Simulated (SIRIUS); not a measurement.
# TiPbO3 (Pm-3m) in SIRIUS: reference runs

Reference runs on TiPbO3: the cell as given.

Everything below comes from runs of SIRIUS 7.10.0. Logs are shortened: lines on timing, memory, paths and dates and some standing lists are left out, and cuts for length are marked. The log counts tension as positive stress, the text compression.

### 1 The structure

The structure is cubic, space group Pm-3m (No. 221). Conventional cell: a = 3.969 Å, b = 3.969 Å, c = 3.969 Å, α = 90.00°, β = 90.00°, γ = 90.00°. Pb (site symmetry m-3m) has 12 O at 2.81 Å as nearest neighbours. Ti (site symmetry m-3m) has 6 O at 1.98 Å as nearest neighbours. Around O (site symmetry 4/mmm) lie 2 Ti at 1.98 Å.

Measurements of this composition are mostly on another form, of space group No. 99.

### 2 Single point, PBE

Contents of sirius.json:

```json
{
  "control": {
    "processing_unit": "cpu",
    "verbosity": 2,
    "num_bands_to_print": 32,
    "print_forces": true,
    "print_stress": true
  },
  "parameters": {
    "electronic_structure_method": "pseudopotential",
    "xc_functionals": ["XC_GGA_X_PBE", "XC_GGA_C_PBE"],
    "gk_cutoff": 9.2,
    "pw_cutoff": 18.4,
    "ngridk": [7, 7, 7],
    "shiftk": [0, 0, 0],
    "smearing": "fermi_dirac",
    "smearing_width": 0.0018374661,
    "num_bands": 32,
    "num_mag_dims": 0,
    "num_dft_iter": 100,
    "energy_tol": 1e-08,
    "density_tol": 1e-06
  },
  "iterative_solver": {
    "type": "davidson",
    "min_tolerance": 1e-09,
    "tolerance_scale": [0.1, 0.25]
  },
  "mixer": {
    "type": "anderson",
    "beta": 0.7,
    "max_history": 8
  },
  "settings": {
    "tol_ne": 1e-10,
    "pseudo_grid_cutoff": 6.5
  },
  "unit_cell": {
    "lattice_vectors": [
      [7.50041558522, 0.0, 0.0],
      [0.0, 7.50041558522, 0.0],
      [0.0, 0.0, 7.50041558522]
    ],
    "atom_coordinate_units": "lattice",
    "atom_types": ["Pb", "Ti", "O"],
    "atom_files": {
      "Ti": "Ti.json",
      "O": "O.json",
      "Pb": "Pb.json"
    },
    "atoms": {
      "Pb": [
        [0.0, 0.0, 0.0]
      ],
      "Ti": [
        [0.5, 0.5, 0.5]
      ],
      "O": [
        [0.0, 0.5, 0.5],
        [0.5, 0.5, 0.0],
        [0.5, 0.0, 0.5]
      ]
    }
  }
}
```

Potentials or basis: PseudoDojo 0.4.1 PBE standard (scalar relativistic).

Command:

```bash
$ upf_to_json Ti.upf
$ upf_to_json O.upf
$ upf_to_json Pb.upf
$ OMP_NUM_THREADS=1 sirius.scf --input=sirius.json --output=out.json --task=0
```

The program printed:

```text
[info] SIRIUS version : 7.10.0
[info] number of MPI ranks           : 1
[info] MPI grid                      : 1 1
[info] maximum number of OMP threads : 1
[fft] FFT context for density and potential
[fft] =====================================
[fft]   comm size                             : 1
[fft]   plane wave cutoff                     : 18.4
[fft]   grid size                             : 48 48 48   total : 110592
[fft]   grid limits                           : -23 24   -23 24   -23 24
[fft]   number of G-vectors within the cutoff : 22150
[fft]   local number of G-vectors             : 22150
[fft]   number of G-shells                    : 1167
[fft] FFT context for coarse grid
[fft] =====================================
[fft]   comm size                             : 1
[fft]   plane wave cutoff                     : 18.4
[fft]   grid size                             : 48 48 48   total : 110592
[fft]   grid limits                           : -23 24   -23 24   -23 24
[fft]   number of G-vectors within the cutoff : 22150
[fft]   local number of G-vectors             : 22150
[fft]   number of G-shells                    : 1167
[unit cell] lattice vectors
[unit cell]   a1 :       7.5004155852      0.0000000000      0.0000000000
[unit cell]   a2 :       0.0000000000      7.5004155852      0.0000000000
[unit cell]   a3 :       0.0000000000      0.0000000000      7.5004155852
[unit cell] reciprocal lattice vectors
[unit cell]   b1 :       0.8377116222      0.0000000000      0.0000000000
[unit cell]   b2 :       0.0000000000      0.8377116222      0.0000000000
[unit cell]   b3 :       0.0000000000      0.0000000000      0.8377116222
[unit cell] unit cell volume :       421.94513389 [a.u.^3]
[unit cell] 1/sqrt(omega)    :         0.04868240
[unit cell] MT volume        :         0.00000000 ( 0.00%)
[unit cell] IT volume        :       421.94513389 (100.00%)
[unit cell] number of atom types : 3
[unit cell] type id : 0 symbol : Pb mt_radius :  16.770000 num_atoms : 1
[unit cell] type id : 1 symbol : Ti mt_radius :  15.850000 num_atoms : 1
[unit cell] type id : 2 symbol :  O mt_radius :   9.350000 num_atoms : 3
[unit cell] total number of atoms : 5
[unit cell] number of symmetry classes : 3
[unit cell] number of PAW atoms : 0
[unit cell] atom id  type id  class id             position                      vector_field
[unit cell] ------------------------------------------------------------------------------------------
[unit cell]      0        0        0      0.00000   0.00000   0.00000      0.00000   0.00000   0.00000
[unit cell]      1        1        1      0.50000   0.50000   0.50000      0.00000   0.00000   0.00000
[unit cell]      2        2        2      0.00000   0.50000   0.50000      0.00000   0.00000   0.00000
[unit cell]      3        2        2      0.50000   0.50000   0.00000      0.00000   0.00000   0.00000
[unit cell]      4        2        2      0.50000   0.00000   0.50000      0.00000   0.00000   0.00000
[unit cell] atom id         position (Cartesian, a.u.)
[unit cell] ---------------------------------------------
[unit cell]      0       0.000000    0.000000    0.000000
[unit cell]      1       3.750208    3.750208    3.750208
[unit cell]      2       0.000000    3.750208    3.750208
[unit cell]      3       3.750208    3.750208    0.000000
[unit cell]      4       3.750208    0.000000    3.750208
[unit cell] class id : 0 atom id : 0
[... 348 lines left out ...]
[diagonalize] ik:   16   -1.698621   -0.826635   -0.826619   -0.826619   -0.232314   -0.216992   -0.216992   -0.179740   -0.179740   -0.175749   -0.172136   -0.172136    0.129033    0.234428    0.234428    0.252299    0.262710    0.262710    0.329687    0.356199    0.356199    0.363739    0.491175    0.506877    0.506877    0.559707    0.613883    0.613883    0.620874    0.620874    0.891249    0.891249
[diagonalize] ik:   17   -1.698607   -0.827319   -0.826599   -0.826591   -0.228487   -0.218173   -0.214912   -0.179481   -0.178794   -0.173226   -0.171645   -0.170494    0.129269    0.223892    0.229832    0.233052    0.259588    0.260078    0.308343    0.358937    0.359919    0.368950    0.497276    0.511225    0.519024    0.577712    0.599026    0.618395    0.627144    0.647455    0.856645    0.875214
[diagonalize] ik:   18   -1.698593   -0.827289   -0.827287   -0.826567   -0.226241   -0.216579   -0.215963   -0.178900   -0.177860   -0.170704   -0.170052   -0.167462    0.134868    0.218195    0.220257    0.225327    0.237873    0.258932    0.278205    0.364137    0.364202    0.377857    0.510117    0.513599    0.524382    0.597650    0.611185    0.623461    0.631532    0.663944    0.831069    0.858216
[diagonalize] ik:   19   -1.698579   -0.827260   -0.827258   -0.827258   -0.220575   -0.218802   -0.218802   -0.177723   -0.177723   -0.166392   -0.165734   -0.165734    0.156881    0.204017    0.204017    0.219783    0.236008    0.237563    0.237563    0.377024    0.377024    0.378067    0.519587    0.522938    0.522938    0.619468    0.631027    0.631027    0.663660    0.663660    0.815916    0.815916
[find] Charges and magnetic moments
[find] --------------------------------------------------------------------------------
[find] total charge          : 44.000000
[find] Energy
[find] --------------------------------------------------------------------------------
[find] valence_eval_sum               :      -5.80821655
[find] <rho|V^{XC}>                   :     -35.09989100
[find] <rho|E^{XC}>                   :     -41.24610513
[find] <mag|B^{XC}>                   :       0.00000000
[find] <rho|V^{H}>                    :      68.31126838
[find] one-electron contribution      :     -39.01959394 (Ha),     -78.03918787 (Ry)
[find] hartree contribution           :      34.15563419
[find] xc contribution                :     -41.24610513
[find] ewald contribution             :    -133.42047467
[find] PAW contribution               :       0.00000000
[find] smearing (-TS)                 :      -0.00000000
[find] SCF correction                 :       0.00000534
[find] Total energy                   :    -179.53053421 (Ha),    -359.06106841 (Ry)
[find] Free energy (E-TS)             :    -179.53053421 (Ha),    -359.06106841 (Ry)
[find] band gap (eV)                  :       1.86901005
[find] Efermi                         :       0.41872891
[find] iteration : 12, RMS : 9.491932124023e-08, energy difference : -8.078018254309e-10
[find] Hartree energy of density residual : 1.090092427673e-12
[find] bands are converged : false
[find] iterative solver converged : true
[find] converged after 13 SCF iterations!
[find] Charges and magnetic moments
[find] --------------------------------------------------------------------------------
[find] total charge          : 44.000000
[find] Energy
[find] --------------------------------------------------------------------------------
[find] valence_eval_sum               :      -5.80821655
[find] <rho|V^{XC}>                   :     -35.09989100
[find] <rho|E^{XC}>                   :     -41.24610513
[find] <mag|B^{XC}>                   :       0.00000000
[find] <rho|V^{H}>                    :      68.31126838
[find] one-electron contribution      :     -39.01959394 (Ha),     -78.03918787 (Ry)
[find] hartree contribution           :      34.15563419
[find] xc contribution                :     -41.24610513
[find] ewald contribution             :    -133.42047467
[find] PAW contribution               :       0.00000000
[find] smearing (-TS)                 :      -0.00000000
[find] SCF correction                 :       0.00000534
[find] Total energy                   :    -179.53053421 (Ha),    -359.06106841 (Ry)
[find] Free energy (E-TS)             :    -179.53053421 (Ha),    -359.06106841 (Ry)
[find] band gap (eV)                  :       1.86901005
[find] Efermi                         :       0.41872891
[ground_state] === stress tensor components [kbar] ===
[ground_state] === stress_kin ===
[ground_state] -42103.105491    0.000000    0.000000
[ground_state]     0.000000-42103.105491    0.000000
[ground_state]     0.000000    0.000000-42103.105491
[ground_state] === stress_har ===
[ground_state] -7938.578102    0.000000    0.000000
[ground_state]     0.000000-7938.578102   -0.000000
[ground_state]     0.000000   -0.000000-7938.578102
[ground_state] === stress_ewald ===
[ground_state] 31010.077359    0.000000   -0.000000
[ground_state]     0.00000031010.077359    0.000000
[ground_state]    -0.000000    0.00000031010.077359
[ground_state] === stress_vloc ===
[ground_state]   456.380738    0.000000    0.000000
[ground_state]     0.000000  456.380738   -0.000000
[ground_state]     0.000000   -0.000000  456.380738
[ground_state] === stress_xc ===
[ground_state] -3937.677514    0.000000    0.000000
[ground_state]     0.000000-3937.677514    0.000000
[ground_state]     0.000000    0.000000-3937.677514
[ground_state] === stress_core ===
[ground_state] 11164.721586    0.000000    0.000000
[ground_state]     0.00000011164.721586    0.000000
[ground_state]     0.000000    0.00000011164.721586
[ground_state] === stress_nonloc ===
[ground_state] 11353.996153    0.000000    0.000000
[ground_state]     0.00000011353.996153   -0.000000
[ground_state]     0.000000   -0.00000011353.996153
[ground_state] === stress_us_nl ===
[ground_state] 11353.996153    0.000000    0.000000
[ground_state]     0.00000011353.996153   -0.000000
[ground_state]     0.000000   -0.00000011353.996153
[ground_state] === stress_total ===
[ground_state]     5.814729    0.000000    0.000000
[ground_state]     0.000000    5.814729   -0.000000
[ground_state]     0.000000   -0.000000    5.814729
[ground_state] ==== total Forces in Ha/bohr =====
[ground_state] atom:    0, force:       0.0000000      0.0000000      0.0000000
[ground_state] atom:    1, force:       0.0000000      0.0000000      0.0000000
[ground_state] atom:    2, force:       0.0000000      0.0000000      0.0000000
[ground_state] atom:    3, force:       0.0000000      0.0000000      0.0000000
[ground_state] atom:    4, force:       0.0000000      0.0000000      0.0000000
[ground_state] ==== ultrasoft contribution from Qij =====
[ground_state] atom:    0, force:       0.0000000      0.0000000      0.0000000
[ground_state] atom:    1, force:       0.0000000      0.0000000      0.0000000
[ground_state] atom:    2, force:       0.0000000      0.0000000      0.0000000
[ground_state] atom:    3, force:       0.0000000      0.0000000      0.0000000
[ground_state] atom:    4, force:       0.0000000      0.0000000      0.0000000
[ground_state] ==== non-local contribution from Beta-projector =====
[ground_state] atom:    0, force:       0.0000000      0.0000000      0.0000000
[ground_state] atom:    1, force:       0.0000000      0.0000000      0.0000000
[ground_state] atom:    2, force:       0.0000000      0.0000000      0.0000000
[ground_state] atom:    3, force:       0.0000000      0.0000000      0.0000000
[ground_state] atom:    4, force:       0.0000000      0.0000000      0.0000000
[ground_state] ==== contribution from local potential =====
[ground_state] atom:    0, force:       0.0000000      0.0000000      0.0000000
[ground_state] atom:    1, force:       0.0000000      0.0000000      0.0000000
[ground_state] atom:    2, force:       0.0000000      0.0000000      0.0000000
[ground_state] atom:    3, force:       0.0000000      0.0000000      0.0000000
[ground_state] atom:    4, force:       0.0000000      0.0000000      0.0000000
[ground_state] ==== contribution from core density =====
[ground_state] atom:    0, force:       0.0000000      0.0000000      0.0000000
[ground_state] atom:    1, force:       0.0000000      0.0000000      0.0000000
[ground_state] atom:    2, force:       0.0000000      0.0000000      0.0000000
[ground_state] atom:    3, force:       0.0000000      0.0000000      0.0000000
[ground_state] atom:    4, force:       0.0000000      0.0000000      0.0000000
[ground_state] ==== Ewald forces from ions =====
[ground_state] atom:    0, force:       0.0000000      0.0000000      0.0000000
[ground_state] atom:    1, force:       0.0000000      0.0000000      0.0000000
[ground_state] atom:    2, force:       0.0000000      0.0000000      0.0000000
[ground_state] atom:    3, force:       0.0000000      0.0000000      0.0000000
[ground_state] atom:    4, force:       0.0000000      0.0000000      0.0000000
[~DFT_ground_state] local op. applied: 21528
[~DFT_ground_state] evp. work count: 2944.53
[~DFT_ground_state] number of iterative solver steps: 1197
```

It took 2.1 min on 1 thread of Arm Neoverse V1, shared host; peak memory 0.48 GiB.

Results:

```
Free energy            : -4885.2747 eV
Pressure               : -0.6 GPa
Band gap on the k mesh : 1.87 eV
```

Caveat: spin-orbit coupling is left out, which as a rule narrows the gap of such compounds by several tenths of an eV; an odd mesh through Γ misses points on the zone boundary, where band edges often lie.
